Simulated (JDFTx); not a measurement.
Runs of JDFTx 1.7.0 (patched build) on SnAs. It takes space group Fm-3m (No. 225, cubic). Conventional cell: a = 5.681 Å, b = 5.681 Å, c = 5.681 Å, α = 90.00°, β = 90.00°, γ = 90.00°. Around Sn (site symmetry m-3m) lie 6 As at 2.84 Å. As (site symmetry m-3m) is surrounded by 6 Sn at 2.84 Å. 

```csv
task,level,potentials or basis,cell,k mesh,local potential set to -Z/r beyond,density cutoff over wavefunction cutoff,SCF threshold on the energy,further solve for the empty bands,mesh quality,gap on the mesh (eV),pressure (GPa)
single point,PBE,PseudoDojo-SR-PBE-0.5-standard with smoothed tails,as given,5 × 5 × 5,6 bohr,8,1e-09 Ha,yes,coarse,none,(a)
single point,PBE,PseudoDojo-SR-PBE-0.5-standard,as given,8 × 8 × 8,-,4,1e-08 Ha,yes,not flagged,none,5.0
relaxation of cell and atoms,PBE+D3,PseudoDojo-SR-PBE-0.5-standard,relaxed,8 × 8 × 8,-,8,1e-09 Ha,no,not flagged,none,0.0
single point,PBE,PseudoDojo-SR-PBE-0.5-standard,"atoms moved at random, drawn with an rms of 0.05 Å",8 × 8 × 8,-,4,1e-08 Ha,yes,not flagged,none,5.1
```

Alike in all rows: no spin polarisation; cutoff (eV) 1143; smearing fermi-dirac 0.05 eV.

Question: Fill in the values left out.

Answer: (a) 4.5.

Caveats: some runs use coarse meshes; pairwise dispersion overbinds metals, which lowers pressure and volume (some runs).

A k mesh can miss the band edges, and the runs leave out spin-orbit coupling on As, Sn.

A gap of «none» marks a metal or a gap under the smearing width.

Wall-clock times with 2 atoms in the input: PBE single point (3 runs), 38 s to 19 min each; PBE+D3 cell relaxation, 6.1 min. They ran on one thread of Arm Neoverse V1 or Intel Xeon Platinum 8375C (Ice Lake). Launch command: `jdftx -c 1 -i SnAs.in -o SnAs.out`. The times give a sense of scale, and aren't a controlled comparison. The hosts were shared with other jobs, which can slow a run.
